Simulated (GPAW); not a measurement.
ZrO2:

```
Zr O
1.0
     0.00000    2.54507    2.54507
     2.54507    0.00000    2.54507
     2.54507    2.54507    0.00000
Zr O
1 2
Direct
  0.00000 0.00000 0.00000
  0.75000 0.75000 0.75000
  0.25000 0.25000 0.25000
```

Measurements of this composition are mostly on another form, of space group No. 14.

| Property | Result |
| --- | --- |
| Program | GPAW 26.7.0 |
| Task | relaxation of cell and atoms |
| Functional | BLYP |
| Potentials or basis | PAW data sets generated in the run's folder for this functional |
| Cutoff | 800 eV |
| Basis | pw |
| k mesh | 9 × 9 × 9 |
| Occupations | fermi-dirac, width 0.05 eV |
| Spin | no spin polarisation |

At the start: pressure 7.5 GPa; volume 10.99 Å³/atom.

Where does the relaxation end?

Over 3 steps the energy falls by 8.3 meV/atom and the volume is 11.33 Å³/atom (+3.1 %); space group Fm-3m (No. 225, to 0.05 Å).

The path:
| step | energy change (eV) | largest force (eV/Å) | pressure (GPa) | volume (Å³) |
| --- | --- | --- | --- | --- |
| 1 | 0.0000 | 0.0000 | 7.48 | 32.97 |
| 2 | -0.0101 | 0.0000 | 5.64 | 33.21 |
| 3 | -0.0249 | 0.0000 | 0.20 | 33.99 |

Final structure:
```xyz
3
Lattice="0.0000 2.5710 2.5710 2.5710 0.0000 2.5710 2.5710 2.5710 0.0000" Properties=species:S:1:pos:R:3 pbc="T T T"
Zr    0.0000    0.0000    0.0000
O     3.8565    3.8565    3.8565
O     1.2855    1.2855    1.2855
```

Caveat: the real-space grid changes only in steps as the cell moves.

Time and hardware: the BLYP cell relaxation behind this (3 atoms in its input) took 55 s on one thread of Arm Neoverse V2. The host was shared with other jobs.
